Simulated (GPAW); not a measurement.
# ZrSiTe (P4/nmm) in GPAW: convergence with smearing function

Aim: find how far smearing function must go before the results for ZrSiTe settle, at PBE. This setting moves, with any that are tied to it; all else stays.

All numbers are computed with GPAW 26.7.0; they aren't measurements. Logs are shortened: lines on timing, memory, paths and dates and some standing lists are left out, and cuts for length are marked. The log counts tension as positive stress, the text compression.

### Step 1. The crystal as given

The structure is tetragonal, space group P4/nmm (No. 129). Conventional cell: a = 3.690 Å, b = 3.690 Å, c = 9.560 Å, α = 90.00°, β = 90.00°, γ = 90.00°. Around Te (site symmetry 4mm) lie 4 Zr at 2.89 Å. Zr (site symmetry 4mm) has 4 Si at 2.87 Å and 4 Te at 2.89 Å as nearest neighbours. Si (site symmetry -4m2) has 4 Si at 2.61 Å and 4 Zr at 2.87 Å as nearest neighbours.

### Step 2. With smearing function fermi-dirac

Contents of run.py:

```python
from ase.dft.bandgap import bandgap
from ase.io import read, write
from ase.units import GPa
from gpaw import GPAW, PW

atoms = read('POSCAR')

calc = GPAW(mode=PW(600),
            xc='PBE',
            kpts={'size': (5, 5, 2), 'gamma': True},
            occupations={'name': 'fermi-dirac', 'width': 0.1},
            nbands=41,
            convergence={'density': 1e-05, 'energy': 1e-05},
            maxiter=100,
            txt='gpaw.txt')
atoms.calc = calc
energy = atoms.get_potential_energy()
forces = atoms.get_forces()
stress = atoms.get_stress()
calc.write('gs.gpw')
write('result.traj', atoms)
print(f'Energy: {energy:.6f} eV')
print('Forces (eV/A):')
print(forces.round(4))
print('Stress (GPa):', (stress / GPa).round(3))
print('Fermi level:', round(calc.get_fermi_level(), 4), 'eV')
print(f'Gap: {bandgap(calc)[0]:.4f} eV, direct: {bandgap(calc, direct=True)[0]:.4f} eV')
```

Contents of POSCAR:

```
ZrSiTe
1.0
    3.6900000000      0.0000000000      0.0000000000
    0.0000000000      3.6900000000      0.0000000000
    0.0000000000      0.0000000000      9.5600000000
Te Zr Si
2 2 2
Direct
    0.5000000000      0.0000000000      0.3600000000
    0.0000000000      0.5000000000      0.6400000000
    0.5000000000      0.0000000000      0.7700000000
    0.0000000000      0.5000000000      0.2300000000
    0.5000000000      0.5000000000      0.0000000000
    0.0000000000      0.0000000000      0.0000000000
```

Potentials or basis: GPAW PAW data sets (gpaw-data 1.2.1), pw.

Launch:

```console
> OMP_NUM_THREADS=1 python run.py
```

gpaw.txt:

```text
__  _  _
 | _ |_)|_||  |
 |__||  | ||/\| - 26.7.0

Input parameters:
  mode=PW(ecut=600.0),
  convergence={'density': 1e-05, 'energy': 1e-05},
  kpts=MonkhorstPack(size=(5, 5, 2), gamma=True),
  maxiter=100,
  nbands=41,
  occupations=Occupations(name='fermi-dirac', width=0.1),
  xc=XC(name='PBE')

Diagonalizing LCAO Hamiltonian
Converting LCAO to pw mode
   .--------.
  /|        |
 * |        |
 | |        |
 | |        |
 |Te Zr     |
 | |        |
 | |        |
 | |        |
 | |        |
 |Zr Te     |
 | |        |
 | .--------.
 |/   Si   /
 Si-------*

Atoms  # Å, Bohr magnetons
|   | symbol |        x |        y |        z |    initial magnetic moments |
|---|--------|----------|----------|----------|-----------------------------|
| 0 |     Te | 1.845000 | 0.000000 | 3.441600 | ( 0.0000,  0.0000,  0.0000) |
| 1 |     Te | 0.000000 | 1.845000 | 6.118400 | ( 0.0000,  0.0000,  0.0000) |
| 2 |     Zr | 1.845000 | 0.000000 | 7.361200 | ( 0.0000,  0.0000,  0.0000) |
| 3 |     Zr | 0.000000 | 1.845000 | 2.198800 | ( 0.0000,  0.0000,  0.0000) |
| 4 |     Si | 1.845000 | 1.845000 | 0.000000 | ( 0.0000,  0.0000,  0.0000) |
| 5 |     Si | 0.000000 | 0.000000 | 0.000000 | ( 0.0000,  0.0000,  0.0000) |

Unit cell  # Å
| periodic |        x |        y |        z |  lengths |    angles |
|----------|----------|----------|----------|----------|-----------|
|      yes | 3.690000 | 0.000000 | 0.000000 | 3.690000 | 90.000000 |
|      yes | 0.000000 | 3.690000 | 0.000000 | 3.690000 | 90.000000 |
|      yes | 0.000000 | 0.000000 | 9.560000 | 9.560000 | 90.000000 |

Number of symmetries: 8
Symmetry operations  # r_c * U_cc + t_c -> r_c
|   | kind |            matrix            |
|---|------|------------------------------|
| 0 |  E   |  1, 0, 0,  0, 1, 0,  0, 0, 1 |
| 1 |  σ   |  1, 0, 0,  0,-1, 0,  0, 0, 1 |
| 2 |  C2  |  0, 1, 0,  1, 0, 0,  0, 0,-1 |
| 3 |  S4  |  0, 1, 0, -1, 0, 0,  0, 0,-1 |
| 4 |  S4  |  0,-1, 0,  1, 0, 0,  0, 0,-1 |
| 5 |  C2  |  0,-1, 0, -1, 0, 0,  0, 0,-1 |
| 6 |  σ   | -1, 0, 0,  0, 1, 0,  0, 0, 1 |
| 7 |  C2  | -1, 0, 0,  0,-1, 0,  0, 0, 1 |

BZ-sampling:
  Number of BZ points: 50
  Number of IBZ points: 12

  Monkhorst-Pack size: [5, 5, 2]
  Monkhorst-Pack shift: [0.0, 0.0, 0.25]

K-points  # in reciprocal-cell coordinates
|     |                                coordinates |     weight |
|-----|--------------------------------------------|------------|
|   0 | (  0.00000000,   0.00000000,   0.00000000) | 0.02000000 |
|   1 | (  0.00000000,   0.00000000,   0.50000000) | 0.02000000 |
|   2 | (  0.20000000,   0.00000000,   0.00000000) | 0.08000000 |
|   3 | (  0.20000000,   0.00000000,   0.50000000) | 0.08000000 |
|   4 | (  0.20000000,   0.20000000,   0.00000000) | 0.08000000 |
|   5 | (  0.20000000,   0.20000000,   0.50000000) | 0.08000000 |
|   6 | (  0.40000000,   0.00000000,   0.00000000) | 0.08000000 |
|   7 | (  0.40000000,   0.00000000,   0.50000000) | 0.08000000 |
|   8 | (  0.40000000,   0.20000000,   0.00000000) | 0.16000000 |
|   9 | (  0.40000000,   0.20000000,   0.50000000) | 0.16000000 |
| ... |                                            |            |
|  11 | (  0.40000000,   0.40000000,   0.50000000) | 0.08000000 |

Plane wave coefficients: 4382
Cutoff: 600.0 eV

Spin-components: 1 (collinear spins)
Bands:           41
Projectors:      32
Spin-degeneracy: 2
Datatype:        complex128

Parallelization:
  kpt:    1
  domain: 1
  band:   1

Density:
  Valence electrons: 44.0
  Components: 1
  Grid points: [21 21 56]
  Charge: 0.0  # |e|

Potential:
  Grid points: [21 21 56]

species:
  Te:
    name:    Tellurium
    Z:       52.0
    valence: 6
    core:    46
    charge:  0.0  # [|e|]
    compensation charges:
      type: gauss
      rc: 0.36  # [Å]
      lmax: 2
    cutoffs:
      filter: 2.09  # [Å]
      core: 3.17  # [Å]
    projectors
    | kind |    occ | energy [eV] | rcut [Å] |
    |------|--------|-------------|----------|
    |   5s |  2.000 |     -15.089 |    1.180 |
    |   5p |  4.000 |      -5.955 |    1.196 |
    |    s |        |      12.123 |    1.180 |
    |    p |        |      21.256 |    1.196 |
    |    d |        |       0.000 |    1.238 |

    Using partial waves for Te as LCAO basis

  Zr:
    name:    Zirconium
    Z:       40.0
    valence: 12
    core:    28
    charge:  0.0  # [|e|]
    compensation charges:
      type: gauss
      rc: 0.40  # [Å]
      lmax: 2
    cutoffs:
      filter: 2.39  # [Å]
      core: 1.59  # [Å]
    projectors
    | kind |    occ | energy [eV] | rcut [Å] |
    |------|--------|-------------|----------|
    |   4s |  2.000 |     -54.478 |    1.323 |
    |   5s |  2.000 |      -4.438 |    1.323 |
    |   4p |  6.000 |     -32.467 |    1.334 |
    |   5p |  0.000 |      -1.470 |    1.334 |
    |   4d |  2.000 |      -3.600 |    1.244 |
    |    d |        |      23.611 |    1.244 |

    Using partial waves for Zr as LCAO basis

  Si:
    name:    Silicon
    Z:       14.0
    valence: 4
    core:    10
    charge:  0.0  # [|e|]
    compensation charges:
      type: gauss
      rc: 0.33  # [Å]
      lmax: 2
    cutoffs:
      filter: 1.86  # [Å]
      core: 2.06  # [Å]
    projectors
    | kind |    occ | energy [eV] | rcut [Å] |
    |------|--------|-------------|----------|
    |   3s |  2.000 |     -10.812 |    1.058 |
    |   3p |  2.000 |      -4.081 |    1.058 |
    |    s |        |      16.399 |    1.058 |
    |    p |        |      23.130 |    1.058 |
    |    d |        |       0.000 |    1.058 |

    Using partial waves for Si as LCAO basis

Reference energy: -581141.197839  # eV

eigensolver:
  PPCG
  Converge bands: occupied
  niter=2

density mixing:
  MSR1-Mixer
  Pratt-step length: 0.05
  Maximum mixing coefficient: 0.75
  Old densities: 10
  SVD Regularization: 0.005
  Good broyden scale: 1.0
  Trust region scale: 1.0
  Backstep threshold: 4.0
  History deletion threshold: 6.0
  Fourier metric: weight=20.0, sigma=0.015

occupation numbers:
  Fermi-Dirac:
    width: 0.1000  # eV

poisson solver:
  ecut: 4800.0  # eV

xc functional:
[... 9 lines left out ...]
|iter     | |      energy | eigst |  dens |
|---------|-|-------------|-------|-------|
|iter:   1| |  -37.702359 | +0.23 |       |
|iter:   2| |  -37.310324 | -1.53 | -1.15 |
|iter:   3| |  -36.853529 | -1.76 | -1.21 |
|iter:   4| |  -36.855573 | -2.61 | -1.53 |
|iter:   5| |  -36.855817 | -3.15 | -1.94 |
|iter:   6| |  -36.854829 | -3.89 | -2.50 |
|iter:   7| |  -36.854825 | -4.65 | -2.84 |
|iter:   8| |  -36.854804c| -5.96 | -3.51 |
|iter:   9| |  -36.854803c| -7.21 | -4.24 |
|iter:  10| |  -36.854804c| -7.79c| -4.72 |
|iter:  11| |  -36.854804c| -8.27c| -5.39c|

Converged in 11 steps
Energy contributions relative to reference atoms: (reference = -581141.197839)

Energy contributions:
  Kinetic:          43.090222
  Coulomb:         -41.778706
  Zero:              0.975455
  External:          0.000000
  Xc:              -39.120905
  Entropy:          -0.041741
  Spinorbit:         0.000000
  ----------------------------
  Free energy:     -36.875675
  Extrapolated:    -36.854804

dipole moment: (-37.199053, -37.199053, -41.595757)  # |e|*Ang

Fermi level: 8.894
Eigenvalues  # (at kpt = [0.000, 0.000, 0.000])
| band index |      eig [eV] | occ [0-2] |
|------------|---------------|-----------|
|          0 |       -40.370 |     2.000 |
|        ... |               |           |
|         14 |         6.267 |     2.000 |
|         15 |         6.267 |     2.000 |
|         16 |         6.925 |     2.000 |
|         17 |         7.207 |     2.000 |
|         18 |         7.207 |     2.000 |
|         19 |         7.499 |     2.000 |
[... 8 lines left out ...]
|         28 |        11.339 |     0.000 |
|         29 |        12.412 |     0.000 |
|        ... |               |           |
|         40 |        18.360 |     0.000 |

Gap: 0.126 eV
Transition (v -> c):
  (s=0, k=4, n=21, [0.20, 0.20, 0.00]) -> (s=0, k=7, n=22, [0.40, 0.00, 0.50])
Direct/indirect transitions are different
Direct gap: 0.306 eV
Transition at: (s=0, k=4, n=21, [0.20, 0.20, 0.00])

Forces  # eV/Ang
|       x |       y |        z |
|---------|---------|----------|
| 0.00000 | 0.00000 |  0.30724 |  # Te   0
| 0.00000 | 0.00000 | -0.30724 |  # Te   1
| 0.00000 | 0.00000 |  1.12306 |  # Zr   2
| 0.00000 | 0.00000 | -1.12306 |  # Zr   3
| 0.00000 | 0.00000 |  0.00000 |  # Si   4
| 0.00000 | 0.00000 |  0.00000 |  # Si   5

Stress tensor  # eV/Ang^3
|         x |         y |        z |
|-----------|-----------|----------|
| -0.011220 |  0.000000 | 0.000000 |
|  0.000000 | -0.011220 | 0.000000 |
|  0.000000 |  0.000000 | 0.009073 |

# Writing to gs.gpw (mode='')
```

stdout:

```text
Energy: -36.854804 eV
Forces (eV/A):
[[ 0.      0.      0.3072]
 [ 0.      0.     -0.3072]
 [ 0.      0.      1.1231]
 [ 0.      0.     -1.1231]
 [ 0.      0.      0.    ]
 [ 0.      0.      0.    ]]
Stress (GPa): [-1.798 -1.798  1.454  0.     0.     0.   ]
Fermi level: 8.8939 eV
Gap: 0.1260 eV, direct: 0.3058 eV
```

Run time: 35 s. Hardware: 1 thread of Arm Neoverse V2, shared host; peak memory 0.23 GiB.

What came out:

| Property | Result |
| --- | --- |
| Free energy | -36.8757 eV |
| Pressure | 0.7 GPa |
| Largest force | 1.123 eV/Å |
| Band gap on the k mesh | 0.13 eV, indirect (least direct gap 0.31 eV) |

### Step 3. With smearing function gaussian

Edit run.py of step 2 so:

```diff
@@ -10,3 +10,3 @@
             kpts={'size': (5, 5, 2), 'gamma': True},
-            occupations={'name': 'fermi-dirac', 'width': 0.1},
+            occupations={'name': 'methfessel-paxton', 'order': 0, 'width': 0.1},
             nbands=41,
```

POSCAR is that of step 2.

Potentials or basis: GPAW PAW data sets (gpaw-data 1.2.1), pw.

Launch:

```console
> OMP_NUM_THREADS=1 python run.py
```

Run time: 34 s. Hardware: 1 thread of Arm Neoverse V2, shared host; peak memory 0.23 GiB.

It converged, with:

```
Free energy            : -36.8581 eV
Pressure               : 0.7 GPa
Largest force          : 1.135 eV/Å
Band gap on the k mesh : 0.12 eV, indirect (least direct gap 0.30 eV)
```

### Step 4. With smearing function marzari-vanderbilt

Edit run.py of step 3 so:

```diff
@@ -10,3 +10,3 @@
             kpts={'size': (5, 5, 2), 'gamma': True},
-            occupations={'name': 'methfessel-paxton', 'order': 0, 'width': 0.1},
+            occupations={'name': 'marzari-vanderbilt', 'width': 0.1},
             nbands=41,
```

POSCAR is that of step 3.

Launch:

```console
> OMP_NUM_THREADS=1 python run.py
```

Wall time 34 s (1 thread of Arm Neoverse V2, shared host); peak memory 0.23 GiB.

It converged, with:

| Quantity | Value |
| --- | --- |
| Free energy | -36.8552 eV |
| Pressure | 0.7 GPa |
| Largest force | 1.129 eV/Å |
| Band gap on the k mesh | 0.12 eV, indirect (least direct gap 0.30 eV) |

### Step 5. With smearing function methfessel-paxton

Edit run.py of step 4 so:

```diff
@@ -10,3 +10,3 @@
             kpts={'size': (5, 5, 2), 'gamma': True},
-            occupations={'name': 'marzari-vanderbilt', 'width': 0.1},
+            occupations={'name': 'methfessel-paxton', 'width': 0.1, 'order': 1},
             nbands=41,
```

POSCAR is that of step 4.

Launch:

```console
> OMP_NUM_THREADS=1 python run.py
```

Wall time 34 s (1 thread of Arm Neoverse V2, shared host); peak memory 0.23 GiB.

Results (log left out):

```
Free energy            : -36.8549 eV
Pressure               : 0.7 GPa
Largest force          : 1.127 eV/Å
Band gap on the k mesh : 0.12 eV, indirect (least direct gap 0.30 eV)
```

### Step 6. With smearing function tetrahedron-method

Edit run.py of step 5 so:

```diff
@@ -10,3 +10,3 @@
             kpts={'size': (5, 5, 2), 'gamma': True},
-            occupations={'name': 'methfessel-paxton', 'width': 0.1, 'order': 1},
+            occupations={'name': 'tetrahedron-method'},
             nbands=41,
```

POSCAR is that of step 5.

Potentials or basis: GPAW PAW data sets (gpaw-data 1.2.1), pw.

Launch:

```console
> OMP_NUM_THREADS=1 python run.py
```

It took 34 s on 1 thread of Arm Neoverse V2, shared host; peak memory 0.23 GiB.

Results (log left out):

```
Free energy            : -36.8556 eV
Pressure               : 0.6 GPa
Largest force          : 1.118 eV/Å
Band gap on the k mesh : 0.12 eV, indirect (least direct gap 0.30 eV)
```

### Step 7. With smearing function improved-tetrahedron-method

Edit run.py of step 6 so:

```diff
@@ -10,3 +10,3 @@
             kpts={'size': (5, 5, 2), 'gamma': True},
-            occupations={'name': 'tetrahedron-method'},
+            occupations={'name': 'improved-tetrahedron-method'},
             nbands=41,
```

POSCAR is that of step 6.

Launch:

```console
> OMP_NUM_THREADS=1 python run.py
```

Wall time 34 s (1 thread of Arm Neoverse V2, shared host); peak memory 0.23 GiB.

The run converged. Its results:

```
Free energy            : -36.8556 eV
Pressure               : 0.6 GPa
Largest force          : 1.118 eV/Å
Band gap on the k mesh : 0.12 eV, indirect (least direct gap 0.30 eV)
```

### Step 8. With smearing function fixed

Edit run.py of step 7 so:

```diff
@@ -10,3 +10,3 @@
             kpts={'size': (5, 5, 2), 'gamma': True},
-            occupations={'name': 'improved-tetrahedron-method'},
+            occupations={'width': 0.0},
             nbands=41,
```

POSCAR is that of step 7.

Launch:

```console
> OMP_NUM_THREADS=1 python run.py
```

It took 34 s on 1 thread of Arm Neoverse V2, shared host; peak memory 0.23 GiB.

It converged, with:

| Property | Result |
| --- | --- |
| Free energy | -36.8556 eV |
| Pressure | 0.6 GPa |
| Largest force | 1.118 eV/Å |
| Band gap on the k mesh | 0.12 eV, indirect (least direct gap 0.30 eV) |

### Step 9. Summary

```csv
smearing function,"energy less the tightest run, at zero smearing (meV/atom)",pressure (GPa),largest force (eV/Å),gap on the mesh (eV),SCF cycles,CPU time (s),peak memory (GiB)
fermi-dirac,0.13,0.71,1.123,0.126,11,35,0.23
gaussian,0.11,0.68,1.135,0.123,11,34,0.23
marzari-vanderbilt,0.07,0.67,1.129,0.121,11,34,0.23
methfessel-paxton,0.13,0.66,1.127,0.120,11,34,0.23
tetrahedron-method,0.00,0.64,1.118,0.118,11,34,0.23
improved-tetrahedron-method,0.00,0.64,1.118,0.118,11,34,0.23
fixed,0.00,0.64,1.118,0.118,11,34,0.23
```

Against the tightest run, the energy stays within 1 meV/atom from fermi-dirac on; the pressure stays within 0.1 GPa from fermi-dirac on; the largest force stays within 0.005 eV/Å from tetrahedron-method on; the gap on the mesh stays within 0.01 eV from fermi-dirac on. The tightest run that finished is the yardstick and may itself not be fully converged.

Caveats: spin-orbit coupling is left out, which moves the levels of the heavy elements; an odd mesh through Γ misses points on the zone boundary, where band edges often lie; forces of over 1 eV/Å show positions far from the minimum, so gaps and moduli don't describe the material at rest.
